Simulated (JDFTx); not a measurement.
# K (Im-3m) in JDFTx: equation of state

Aim: energy against volume of K in PBE, for its equilibrium volume and stiffness.

Everything below comes from runs of JDFTx 1.7.0 (patched build). Logs are shortened: lines on timing, memory, paths and dates and some standing lists are left out, and cuts for length are marked. The log counts tension as positive stress, the text compression.

## 1. The structure

Symmetry: Im-3m, No. 229, cubic system. Conventional cell: a = 5.395 Å, b = 5.395 Å, c = 5.395 Å, α = 90.00°, β = 90.00°, γ = 90.00°.

## 2. Equation of state, PBE, 73.81 Å³/atom (volume scaled by 0.94)

Input file K.in:

```
lattice \
   -4.9935839941     4.9935839941     4.9935839941 \
    4.9935839941    -4.9935839941     4.9935839941 \
    4.9935839941     4.9935839941    -4.9935839941
coords-type Lattice
ion K      0.0000000000     0.0000000000     0.0000000000 1

ion-species pseudo/K.upf
elec-cutoff 37
elec-ex-corr gga-PBE
kpoint-folding 7 7 7
elec-smearing Fermi 0.0018374661
elec-n-bands 10
electronic-SCF nIterations 100 energyDiffThreshold 1e-08
electronic-minimize nIterations 30 energyDiffThreshold 1e-7
forces-output-coords Cartesian

dump-name run.$VAR
dump End Ecomponents EigStats BandEigs Kpoints Forces Stress ElecDensity Dtot KEdensity
```

Potentials or basis: PseudoDojo-SR-PBE-0.5-standard.

On the command line:

```sh
> jdftx -c 1 -i K.in -o K.out
```

The program printed:

```text
*************** JDFTx 1.7.0 (patched build) ***************

[... 9 lines left out ...]
---------- Initializing the Grid ----------
R =
[     -4.99358      4.99358      4.99358  ]
[      4.99358     -4.99358      4.99358  ]
[      4.99358      4.99358     -4.99358  ]
unit cell volume = 498.078
G =
[ 1.62435e-18   0.629126   0.629126  ]
[   0.629126 1.62435e-18   0.629126  ]
[   0.629126   0.629126 1.62435e-18  ]
Minimum fftbox size, Smin = [  48  48  48  ]
Chosen fftbox size, S = [  48  48  48  ]

---------- Exchange Correlation functional ----------
Initalized PBE GGA exchange.
Initalized PBE GGA correlation.

---------- Setting up pseudopotentials ----------
Width of ionic core gaussian charges (only for fluid interactions / plotting) set to 0

Reading pseudopotential file 'pseudo/K.upf':
  'K' pseudopotential, 'PBE' functional
  Generated using ONCVPSP code by D. R. Hamann
  9 valence electrons, 3 orbitals, 6 projectors, 1001 radial grid points, with lMax = 2
    3S    l: 0   occupation:  2.0   eigenvalue: -1.298836
    3P    l: 1   occupation:  6.0   eigenvalue: -0.691386
    4S    l: 0   occupation:  1.0   eigenvalue: -0.085223
  WARNING: large normalization error in atomic orbital 2s (integral: 0.980832).
  Core radius for overlap checks: 1.56 bohrs.

Initialized 1 species with 1 total atoms.

Folded 1 k-points by 7x7x7 to 343 k-points.

---------- Setting up k-points, bands, fillings ----------
Reduced to 20 k-points under symmetry.
Computing the number of bands and number of electrons
Calculating initial fillings.
nElectrons:   9.000000   nBands: 10   nStates: 20

----- Setting up reduced wavefunction bases (one per k-point) -----
average nbasis = 5352.860 , ideal nbasis = 5354.188

---------- Setting up ewald sum ----------
Optimum gaussian width for ewald sums = 3.117886 bohr.
Real space sum over 2197 unit cells with max indices [  6  6  6  ]
Reciprocal space sum over 2197 terms with max indices [  6  6  6  ]

---------- Allocating electronic variables ----------
Initializing wave functions:  linear combination of atomic orbitals
Note: number of bands (10) exceeds available atomic orbitals (5)
K pseudo-atom occupations:   s ( 2 1 )  p ( 6 )
	FillingsUpdate:  mu: +0.101088947  nElectrons: 9.000000
LCAOMinimize: Iter:   0  F: -28.3772369332253369  |grad|_K:  3.743e-05  alpha:  1.000e+00
	FillingsUpdate:  mu: +0.101103793  nElectrons: 9.000000
LCAOMinimize: Iter:   1  F: -28.3772381802704814  |grad|_K:  1.610e-06  alpha:  8.907e-01  linmin: -5.111e-03  cgtest:  3.858e-02
	FillingsUpdate:  mu: +0.101103140  nElectrons: 9.000000
LCAOMinimize: Iter:   2  F: -28.3772381828505722  |grad|_K:  6.253e-08  alpha:  9.955e-01  linmin:  4.517e-04  cgtest: -5.309e-03
	FillingsUpdate:  mu: +0.101103165  nElectrons: 9.000000
LCAOMinimize: Iter:   3  F: -28.3772381828543061  |grad|_K:  9.768e-10  alpha:  8.984e-01  linmin:  6.660e-02  cgtest: -4.415e-01
LCAOMinimize: Converged (|Delta F|<1.000000e-06 for 2 iters).

-------- Electronic minimization -----------
Will mix electronic density at each iteration.
	FillingsUpdate:  mu: +0.101103165  nElectrons: 9.000000
	FillingsUpdate:  mu: +0.066975883  nElectrons: 9.000000
SCF: Cycle:  0   F: -28.394635553983601   dF: -1.740e-02   |Residual|: 4.223e-03   |deigs|: 1.601e-01
	FillingsUpdate:  mu: +0.066093317  nElectrons: 9.000000
SCF: Cycle:  1   F: -28.394899620652623   dF: -2.641e-04   |Residual|: 2.446e-03   |deigs|: 1.679e-02
	FillingsUpdate:  mu: +0.065533762  nElectrons: 9.000000
SCF: Cycle:  2   F: -28.394992325813302   dF: -9.271e-05   |Residual|: 1.131e-03   |deigs|: 7.220e-03
	FillingsUpdate:  mu: +0.065330771  nElectrons: 9.000000
SCF: Cycle:  3   F: -28.395019896737978   dF: -2.757e-05   |Residual|: 4.380e-04   |deigs|: 3.996e-03
	FillingsUpdate:  mu: +0.065275741  nElectrons: 9.000000
SCF: Cycle:  4   F: -28.395026615862164   dF: -6.719e-06   |Residual|: 5.893e-05   |deigs|: 2.260e-03
	FillingsUpdate:  mu: +0.065285294  nElectrons: 9.000000
SCF: Cycle:  5   F: -28.395028248731776   dF: -1.633e-06   |Residual|: 3.940e-05   |deigs|: 1.416e-03
	FillingsUpdate:  mu: +0.065286617  nElectrons: 9.000000
SCF: Cycle:  6   F: -28.395028734238725   dF: -4.855e-07   |Residual|: 4.049e-05   |deigs|: 1.140e-03
	FillingsUpdate:  mu: +0.065288909  nElectrons: 9.000000
SCF: Cycle:  7   F: -28.395028875432267   dF: -1.412e-07   |Residual|: 6.015e-06   |deigs|: 8.636e-04
	FillingsUpdate:  mu: +0.065288883  nElectrons: 9.000000
SCF: Cycle:  8   F: -28.395028914255018   dF: -3.882e-08   |Residual|: 5.594e-06   |deigs|: 7.510e-04
	FillingsUpdate:  mu: +0.065288707  nElectrons: 9.000000
SCF: Cycle:  9   F: -28.395028924070022   dF: -9.815e-09   |Residual|: 7.086e-06   |deigs|: 8.008e-04
	FillingsUpdate:  mu: +0.065289698  nElectrons: 9.000000
SCF: Cycle: 10   F: -28.395028926387962   dF: -2.318e-09   |Residual|: 5.362e-06   |deigs|: 7.760e-04
SCF: Converged (|Delta E|<1.000000e-08 for 2 iters).

Setting wave functions to eigenvectors of Hamiltonian

# Stress tensor in Cartesian coordinates [Eh/a0^3]:
[  3.94279e-07            0            0  ]
[            0  3.94279e-07            0  ]
[            0            0  3.94279e-07  ]

# Ionic positions in lattice coordinates:
ion K   0.000000000000000   0.000000000000000   0.000000000000000 1

# Forces in Cartesian coordinates:
force K   0.000000000000000  -0.000000000000000  -0.000000000000000 1

# Energy components:
   Eewald =      -14.7578327388947770
       EH =        9.5532482518991326
     Eloc =      -32.9547294669435828
      Enl =        4.2310656258668908
      Exc =       -6.3557177688656763
 Exc_core =        1.6601620923184872
       KE =       10.2290315144067296
-------------------------------------
     Etot =      -28.3947724902127945
       TS =        0.0002564361751673
-------------------------------------
        F =      -28.3950289263879618

IonicMinimize: Iter:   0  F: -28.395028926387962  |grad|_K:  0.000e+00
IonicMinimize: Converged (|grad|_K<1.000000e-04).

#--- Lowdin population analysis ---
# oxidation-state K +0.028

Dumping 'run.eigStats' ...
	eMin: -1.115282 at state 0 ( [ +0.000000 +0.000000 +0.000000 ] spin 0 )
	HOMO: +0.062829 at state 14 ( [ +0.142857 +0.428571 -0.285714 ] spin 0 )
	mu  : +0.065290
	LUMO: +0.070191 at state 13 ( [ +0.142857 +0.428571 -0.428571 ] spin 0 )
	eMax: +0.302729 at state 17 ( [ +0.285714 +0.428571 -0.428571 ] spin 0 )
	HOMO-LUMO gap: +0.007361
	Optical gap  : +0.049142 at state 3 ( [ +0.000000 +0.000000 +0.428571 ] spin 0 )
Done!
[note: the HOMO, LUMO and gaps printed at the end count levels as full or empty at half filling, so they show a gap where a level is partly filled]
```

Run time: 22 s. Hardware: 1 thread of Intel Xeon Platinum 8488C (Sapphire Rapids), shared host; peak memory 0.1 GiB.

What came out:

| Property | Result |
| --- | --- |
| Free energy | -772.6681 eV |
| Pressure | 0.0 GPa |
| Band gap on the k mesh | none (metal or under the smearing width) |

## 3. Equation of state, PBE, 75.38 Å³/atom (volume scaled by 0.96)

Input file K.in:

```
lattice \
   -5.0287512371     5.0287512371     5.0287512371 \
    5.0287512371    -5.0287512371     5.0287512371 \
    5.0287512371     5.0287512371    -5.0287512371
coords-type Lattice
ion K      0.0000000000     0.0000000000     0.0000000000 1

ion-species pseudo/K.upf
elec-cutoff 37
elec-ex-corr gga-PBE
kpoint-folding 7 7 7
elec-smearing Fermi 0.0018374661
elec-n-bands 10
electronic-SCF nIterations 100 energyDiffThreshold 1e-08
electronic-minimize nIterations 30 energyDiffThreshold 1e-7
forces-output-coords Cartesian

dump-name run.$VAR
dump End Ecomponents EigStats BandEigs Kpoints Forces Stress
```

Potentials or basis: PseudoDojo-SR-PBE-0.5-standard.

On the command line:

```sh
> jdftx -c 1 -i K.in -o K.out
```

The program printed:

```text
*************** JDFTx 1.7.0 (patched build) ***************

[... 9 lines left out ...]
---------- Initializing the Grid ----------
R =
[     -5.02875      5.02875      5.02875  ]
[      5.02875     -5.02875      5.02875  ]
[      5.02875      5.02875     -5.02875  ]
unit cell volume = 508.675
G =
[ 2.62524e-18   0.624726   0.624726  ]
[   0.624726 2.62524e-18   0.624726  ]
[   0.624726   0.624726 2.62524e-18  ]
Minimum fftbox size, Smin = [  48  48  48  ]
Chosen fftbox size, S = [  48  48  48  ]

---------- Exchange Correlation functional ----------
Initalized PBE GGA exchange.
Initalized PBE GGA correlation.

---------- Setting up pseudopotentials ----------
Width of ionic core gaussian charges (only for fluid interactions / plotting) set to 0

Reading pseudopotential file 'pseudo/K.upf':
  'K' pseudopotential, 'PBE' functional
  Generated using ONCVPSP code by D. R. Hamann
  9 valence electrons, 3 orbitals, 6 projectors, 1001 radial grid points, with lMax = 2
    3S    l: 0   occupation:  2.0   eigenvalue: -1.298836
    3P    l: 1   occupation:  6.0   eigenvalue: -0.691386
    4S    l: 0   occupation:  1.0   eigenvalue: -0.085223
  WARNING: large normalization error in atomic orbital 2s (integral: 0.980832).
  Core radius for overlap checks: 1.56 bohrs.

Initialized 1 species with 1 total atoms.

Folded 1 k-points by 7x7x7 to 343 k-points.

---------- Setting up k-points, bands, fillings ----------
Reduced to 20 k-points under symmetry.
Computing the number of bands and number of electrons
[... 39 lines left out ...]
	FillingsUpdate:  mu: +0.062182187  nElectrons: 9.000000
SCF: Cycle:  5   F: -28.395012091949837   dF: -2.321e-06   |Residual|: 5.328e-05   |deigs|: 9.457e-04
	FillingsUpdate:  mu: +0.062181525  nElectrons: 9.000000
SCF: Cycle:  6   F: -28.395012875020015   dF: -7.831e-07   |Residual|: 8.380e-06   |deigs|: 7.350e-04
	FillingsUpdate:  mu: +0.062181564  nElectrons: 9.000000
SCF: Cycle:  7   F: -28.395013058702510   dF: -1.837e-07   |Residual|: 1.271e-05   |deigs|: 5.264e-04
	FillingsUpdate:  mu: +0.062181758  nElectrons: 9.000000
SCF: Cycle:  8   F: -28.395013098322458   dF: -3.962e-08   |Residual|: 6.883e-06   |deigs|: 5.402e-04
	FillingsUpdate:  mu: +0.062182207  nElectrons: 9.000000
SCF: Cycle:  9   F: -28.395013109340532   dF: -1.102e-08   |Residual|: 3.669e-06   |deigs|: 5.924e-04
	FillingsUpdate:  mu: +0.062182054  nElectrons: 9.000000
SCF: Cycle: 10   F: -28.395013111025627   dF: -1.685e-09   |Residual|: 1.817e-06   |deigs|: 4.041e-04
	FillingsUpdate:  mu: +0.062181695  nElectrons: 9.000000
SCF: Cycle: 11   F: -28.395013111398033   dF: -3.724e-10   |Residual|: 8.112e-07   |deigs|: 4.584e-04
SCF: Converged (|Delta E|<1.000000e-08 for 2 iters).

Setting wave functions to eigenvectors of Hamiltonian

# Stress tensor in Cartesian coordinates [Eh/a0^3]:
[  2.80368e-06            0            0  ]
[            0  2.80368e-06            0  ]
[            0            0  2.80368e-06  ]

# Ionic positions in lattice coordinates:
ion K   0.000000000000000   0.000000000000000   0.000000000000000 1

# Forces in Cartesian coordinates:
force K   0.000000000000000   0.000000000000000   0.000000000000000 1

# Energy components:
   Eewald =      -14.6546277351846932
       EH =        9.6244618290893893
     Eloc =      -33.1277870728755914
      Enl =        4.2307323616590704
      Exc =       -6.3544838785312701
 Exc_core =        1.6601623490558328
       KE =       10.2267877846959827
-------------------------------------
     Etot =      -28.3947543620912803
       TS =        0.0002587493067532
-------------------------------------
        F =      -28.3950131113980326

IonicMinimize: Iter:   0  F: -28.395013111398033  |grad|_K:  0.000e+00
IonicMinimize: Converged (|grad|_K<1.000000e-04).

#--- Lowdin population analysis ---
# oxidation-state K +0.029

Dumping 'run.eigStats' ...
	eMin: -1.118892 at state 0 ( [ +0.000000 +0.000000 +0.000000 ] spin 0 )
	HOMO: +0.059730 at state 14 ( [ +0.142857 +0.428571 -0.285714 ] spin 0 )
	mu  : +0.062182
	LUMO: +0.067025 at state 13 ( [ +0.142857 +0.428571 -0.428571 ] spin 0 )
	eMax: +0.291433 at state 17 ( [ +0.285714 +0.428571 -0.428571 ] spin 0 )
	HOMO-LUMO gap: +0.007296
	Optical gap  : +0.048721 at state 3 ( [ +0.000000 +0.000000 +0.428571 ] spin 0 )
Done!
[note: the HOMO, LUMO and gaps printed at the end count levels as full or empty at half filling, so they show a gap where a level is partly filled]
```

Wall time 22 s (1 thread of Intel Xeon Platinum 8488C (Sapphire Rapids), shared host); peak memory 0.1 GiB.

Results:

* Free energy: -772.6677 eV
* Pressure: -0.1 GPa
* Band gap on the k mesh: none (metal or under the smearing width)

## 4. Equation of state, PBE, 76.95 Å³/atom (volume scaled by 0.98)

K.in: that of step 3 with these lines changed.

```diff
@@ -1,5 +1,5 @@
 lattice \
-   -5.0287512371     5.0287512371     5.0287512371 \
-    5.0287512371    -5.0287512371     5.0287512371 \
-    5.0287512371     5.0287512371    -5.0287512371
+   -5.0634333762     5.0634333762     5.0634333762 \
+    5.0634333762    -5.0634333762     5.0634333762 \
+    5.0634333762     5.0634333762    -5.0634333762
 coords-type Lattice
```

On the command line:

```sh
> jdftx -c 1 -i K.in -o K.out
```

Wall time 32 s (1 thread of Intel Xeon Platinum 8488C (Sapphire Rapids), shared host); peak memory 0.11 GiB.

It converged, with:

```
Free energy            : -772.6666 eV
Pressure               : -0.1 GPa
Band gap on the k mesh : none (metal or under the smearing width)
```

## 5. Equation of state, PBE, 78.52 Å³/atom

K.in: that of step 4 with these lines changed.

```diff
@@ -1,5 +1,5 @@
 lattice \
-   -5.0634333762     5.0634333762     5.0634333762 \
-    5.0634333762    -5.0634333762     5.0634333762 \
-    5.0634333762     5.0634333762    -5.0634333762
+   -5.0976468017     5.0976468017     5.0976468017 \
+    5.0976468017    -5.0976468017     5.0976468017 \
+    5.0976468017     5.0976468017    -5.0976468017
 coords-type Lattice
```

On the command line:

```sh
> jdftx -c 1 -i K.in -o K.out
```

It took 30 s on 1 thread of Intel Xeon Platinum 8488C (Sapphire Rapids), shared host; peak memory 0.11 GiB.

It converged, with:

```yaml
Free_energy: -772.6649 eV
Pressure: -0.2 GPa
Band_gap_on_the_k_mesh: none (metal or under the smearing width)
```

## 6. Equation of state, PBE, 80.09 Å³/atom (volume scaled by 1.02)

K.in: that of step 5 with these lines changed.

```diff
@@ -1,5 +1,5 @@
 lattice \
-   -5.0976468017     5.0976468017     5.0976468017 \
-    5.0976468017    -5.0976468017     5.0976468017 \
-    5.0976468017     5.0976468017    -5.0976468017
+   -5.1314070360     5.1314070360     5.1314070360 \
+    5.1314070360    -5.1314070360     5.1314070360 \
+    5.1314070360     5.1314070360    -5.1314070360
 coords-type Lattice
```

Potentials or basis: PseudoDojo-SR-PBE-0.5-standard.

On the command line:

```sh
> jdftx -c 1 -i K.in -o K.out
```

Wall time 31 s (1 thread of Intel Xeon Platinum 8488C (Sapphire Rapids), shared host); peak memory 0.11 GiB.

It converged, with:

* Free energy: -772.6626 eV
* Pressure: -0.3 GPa
* Band gap on the k mesh: none (metal or under the smearing width)

## 7. Equation of state, PBE, 81.66 Å³/atom (volume scaled by 1.04)

K.in: that of step 6 with these lines changed.

```diff
@@ -1,5 +1,5 @@
 lattice \
-   -5.1314070360     5.1314070360     5.1314070360 \
-    5.1314070360    -5.1314070360     5.1314070360 \
-    5.1314070360     5.1314070360    -5.1314070360
+   -5.1647287944     5.1647287944     5.1647287944 \
+    5.1647287944    -5.1647287944     5.1647287944 \
+    5.1647287944     5.1647287944    -5.1647287944
 coords-type Lattice
```

On the command line:

```sh
> jdftx -c 1 -i K.in -o K.out
```

It took 32 s on 1 thread of Intel Xeon Platinum 8488C (Sapphire Rapids), shared host; peak memory 0.11 GiB.

The run converged. Its results:

* Free energy: -772.6599 eV
* Pressure: -0.3 GPa
* Band gap on the k mesh: none (metal or under the smearing width)

## 8. Equation of state, PBE, 83.23 Å³/atom (volume scaled by 1.06)

K.in: that of step 7 with these lines changed.

```diff
@@ -1,5 +1,5 @@
 lattice \
-   -5.1647287944     5.1647287944     5.1647287944 \
-    5.1647287944    -5.1647287944     5.1647287944 \
-    5.1647287944     5.1647287944    -5.1647287944
+   -5.1976260433     5.1976260433     5.1976260433 \
+    5.1976260433    -5.1976260433     5.1976260433 \
+    5.1976260433     5.1976260433    -5.1976260433
 coords-type Lattice
```

On the command line:

```sh
> jdftx -c 1 -i K.in -o K.out
```

It took 32 s on 1 thread of Intel Xeon Platinum 8488C (Sapphire Rapids), shared host; peak memory 0.11 GiB.

Results (log left out):

| Property | Result |
| --- | --- |
| Free energy | -772.6567 eV |
| Pressure | -0.3 GPa |
| Band gap on the k mesh | none (metal or under the smearing width) |

## 9. Equation of state, PBE

Potentials or basis: PseudoDojo-SR-PBE-0.5-standard.

No new run: the results of the series are fitted here.

Results:

```yaml
Equilibrium_volume: "73.66 Å³/atom (rough: see the caveat)"
Bulk_modulus: 3.6 GPa (rough)
```

Energy against volume, from the lowest point:
```csv
volume (Å³/atom),energy (meV/atom)
73.807,0.00
75.378,0.43
76.948,1.52
78.519,3.22
80.089,5.47
81.659,8.21
83.230,11.39
```

Caveat: the minimum lies near or beyond the end of the volumes run.
